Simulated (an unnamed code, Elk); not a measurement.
## BAs: how strain makes field gradients

```xyz
2
Lattice="0.0000 2.3885 2.3885 2.3885 0.0000 2.3885 2.3885 2.3885 0.0000" Properties=species:S:1:pos:R:3 pbc="T T T"
B     0.0000    0.0000    0.0000
As    3.5827    3.5827    3.5827
```

Atoms are numbered in the order listed.

The cell is COD entry 9008833, as deposited and not checked against the literature; nothing was relaxed.

The calculation used DFT, PBE, all-electron APW+lo, Dirac cores, scalar-relativistic bands (Elk 11.2.3 with local patches).

Numerical set-up: a Γ-centred 12×12×12 k mesh, Fermi–Dirac smearing of 0.0544 eV, R·Kmax = 8 on the mean sphere radius, lmax = 10, no spin polarisation; the unnamed code's LAPW agrees with Elk's plain run of this crystal within 0.15 eV in the gap (where the two part, Elk's levels and gaps are left out).

The strain is applied along the Cartesian axes of the cell as listed (the other components stay zero). Fractional coordinates are held (clamped ions).

The columns are Cartesian components of the electric field gradient at the nuclei, in 10²¹ V/m².

Only quantities that a quadratic follows smoothly over the whole series are listed; rougher ones are left out.

```tsv
εzz	Vzz at As2
-0.0300	-0.32
-0.0200	-0.22
-0.0100	-0.12
0.0000	0.00
0.0300	0.38
```

(1) Fit the series and give the gradient–strain slopes.

(2) One run, at εzz = 0.0200, is withheld. Predict its row.

Answers

(1) Least-squares fits y = p0 + p1 x + p2 x² to the rows give Vzz at As2: p1 = 11.7, p2 = 37. The slopes p1 are in 10²¹ V/m² per unit strain, for clamped ions.

(2) The fits give 0.25; the run gave 0.25.

Wall time of the runs with 2 atoms in the input: unnamed code, 37 s. They ran on one thread of Arm Neoverse V1 (where recorded). The times give a sense of scale. Some hosts were shared, so the times are rough. The unnamed code was a development build.
